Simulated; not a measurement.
# YHSe (P-6m2): zero-pressure volume and bulk modulus with r²SCAN + rVV10

The task here is to estimate one member of a computed series from the others.

Method: DFT r²SCAN + rVV10, scalar-relativistic, plane waves, PAW.

1 further run of the same task is left out (it didn't finish). Runs told in other sessions of the task aren't counted.

## The starting structure

It takes space group P-6m2 (No. 187, hexagonal). The conventional cell has a = 3.841 Å, b = 3.841 Å, c = 3.916 Å, α = 90.00°, β = 90.00°, γ = 120.00°. H (site symmetry -6m2) has 3 Y at 2.22 Å in its first shell of neighbours. Se (site symmetry -6m2) is surrounded by 6 H at 2.96 Å and 6 Y at 2.96 Å. Y (site symmetry -6m2) has 3 H at 2.22 Å and 6 Se at 2.96 Å in its first shell of neighbours.

Coordinates:

```xyz
3
Lattice="3.8409 0.0000 0.0000 -1.9205 3.3263 0.0000 0.0000 0.0000 3.9156" Properties=species:S:1:pos:R:3 pbc="T T T"
H     0.0000    2.2176    0.0000
Se    1.9205    1.1088    1.9578
Y     0.0000    0.0000    0.0000
```

This cell comes from an earlier session at PBE: 16.675 Å³/atom at 0.17 GPa, on a 8×8×6 mesh, gap on the mesh 1.55 eV.

Set-up of the first run:

input.yaml

```yaml
crystal:
  lattice:
    - [3.8409319348, 0.0, 0.0]
    - [-1.9204659674, 3.3263446297, 0.0]
    - [0.0, 0.0, 3.9155501706]
  atoms:
    - { symbol: H, position: [0.3333333333, 0.6666666667, 0.0] }
    - { symbol: Se, position: [0.6666666667, 0.3333333333, 0.5] }
    - { symbol: "Y", position: [0.0, 0.0, 0.0] }
basis:
  ecutwfc: 500
  ecutrho_ratio: 4
kpoints:
  mp_grid: { grid: [8, 8, 6] }
hamiltonian:
  xc: r2scan
  dispersion: rvv10
scf:
  occupations: { method: gaussian, width: 0.05 }
output:
  forces: true
  stress: true
  eigenvalues: true
relax:
  f_tol: 0.02
  max_steps: 40
  cell: { stress_tol: 0.2, fix: [volume] }
```

Launch:

```bash
dft run input.yaml --threads 4 --pin off --max-ram 8192MiB --backend cpu --events-out ev --progress --plain --runs-dir out
```

Among the steps run: At the given cell; Stepping to 16.566 Å³/atom; Stepping to 16.489 Å³/atom; Volume × 0.98 of the new zero; Volume × 1.02 of the new zero; Volume × 0.96 of the new zero; Volume × 1.04 of the new zero.

One table of the session follows, with a row left open; its other results are not shown here.

It belongs to the step «Energy and pressure against volume». 

```
volume (Å³/atom)  energy (meV/atom)  pressure (GPa)
          15.830               7.91            3.98
          16.159                  ?               ?
          16.489               0.00            0.00
          16.819               1.79           -1.71
          17.149               6.93           -3.25
```

Estimate the missing values for volume (Å³/atom) = 16.159.

Worked estimate for «energy (meV/atom)». A straight line through the neighbours (15.830, 7.91) and (16.489, 0.00) gives 7.91 + (0.00 − 7.91) × (16.159 − 15.830) / (16.489 − 15.830) = 3.96; a parabola fitted to 3 rows on both sides gives 2.05.

As computed: energy (meV/atom): 1.91; pressure (GPa): 1.89. In «energy (meV/atom)» the line misses by +2.05 and the parabola by +0.14.

Timing: 8 of the runs behind this (inputs of 3 atoms) needed 2.2 to 11 s of wall time each (median 5.5 s), on 4 threads of Arm Neoverse V2. Among them: PBE fixed-volume relaxation, 2.2 s. The hosts were shared, so the times are rough. The program was a development build.
